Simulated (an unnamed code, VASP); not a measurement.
## MgTe: VASP beside the unnamed code

```xyz
2
Lattice="0.0000 2.9724 2.9724 2.9724 0.0000 2.9724 2.9724 2.9724 0.0000" Properties=species:S:1:pos:R:3 pbc="T T T"
Mg    0.0000    0.0000    0.0000
Te    2.9724    2.9724    2.9724
```

The cell comes from a database or a generator and needn't be the stable form of this composition.

Alike in both runs: task single point; functional PBE; k mesh 12 × 12 × 12; occupations gaussian, width 0.05 eV; no spin polarisation.

|  | VASP | unnamed code |
| --- | --- | --- |
| version | VASP 6.6.1 | unnamed code |
| potentials or method | VASP PAW PBE potentials, release 64 (Mg, Te) | scalar-relativistic, plane waves, PAW |
| plane-wave cutoff (eV) | 520 | 420 |
| valence electrons in the cell | 8 | 26 |

VASP gave:

```
gap on the k mesh at the Fermi level (eV) : 0.43
least direct gap on the mesh (eV)         : 2.19
pressure (GPa)                            : 0.7
```

Q: Estimate the unnamed code's values.

A: gap on the k mesh at the Fermi level (eV): 0.45; least direct gap on the mesh (eV): 2.20; pressure (GPa): 0.7.

With one functional, cell and mesh, what is left measures potentials, basis and numerics. The two sets of potentials don't hold the same shells in valence.

Caveats: spin-orbit coupling is left out, which moves the levels of the heavy elements. A k mesh can miss the band edges.
